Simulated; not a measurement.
## Equation of state of CdCu₂GeSe₄

A database entry relaxed whole under r2SCAN (I-42m):

```
Cd Cu Ge Se
1.0
    -2.88738    2.88738    5.54010
     2.88738   -2.88738    5.54010
     2.88738    2.88738   -5.54010
Cd Cu Ge Se
1 2 1 4
Direct
  0.00000 0.00000 0.00000
  0.25000 0.75000 0.50000
  0.75000 0.25000 0.50000
  0.50000 0.50000 0.00000
  0.40463 0.40463 0.53879
  0.59537 0.13416 0.00000
  0.86584 0.86584 0.46121
  0.13416 0.59537 0.00000
```

The cell was scaled uniformly, its shape held, and the atoms relaxed at each volume with plane-wave PAW DFT (r2SCAN, 500 eV, 8×8×8 Γ-centred mesh, fermi-dirac occupations of width 0.100 eV; no spin, no spin-orbit coupling). One row is withheld.

```csv
volume (Å³/atom),energy over the lowest (meV/atom),pressure (GPa)
21.708,18.5,4.58
22.170,7.8,2.87
22.632,?,?
23.094,0.0,-0.02
23.556,1.9,-1.23
24.018,7.1,-2.30
24.479,15.2,-3.26
```

Fit the pressures of the other rows to the third-order Birch-Murnaghan form.

With f = [(V₀/V)^(2/3) − 1]/2 and P = 3B₀f(1 + 2f)^(5/2)[1 + 3(B₀′ − 4)f/2], least squares gives V₀ = 23.09 Å³ an atom, B₀ = 64.2 GPa and B₀′ = 4.8; the rows miss the fit by less than 0.01 GPa. The slope of the energies differs from these pressures by less than 0.05 GPa.

What does the withheld row hold?

The fit gives 1.34 GPa at 22.632 Å³; the run gave 1.35 GPa and 1.8 meV an atom.

Caveats: the shape of the cell was held, so B₀ is an upper bound where the axes differ in stiffness; 0 K, fixed nuclei; the symmetry was kept, and this need not be the phase that is stable at 0 K; one mesh for all volumes; pressure is positive in compression.

Time and hardware: 8 timed runs behind this (inputs of 8 atoms) took 2.9 to 6.9 min of wall time each (median 4.6 min), on 2 threads of Intel Xeon Platinum 8488C (Sapphire Rapids). Launch command: `dft run input.yaml --threads 2 --pin off --max-ram 5632MiB --backend cpu --events-out ev --progress --plain --runs-dir out`. The hosts were shared with other jobs. The program was a development build.
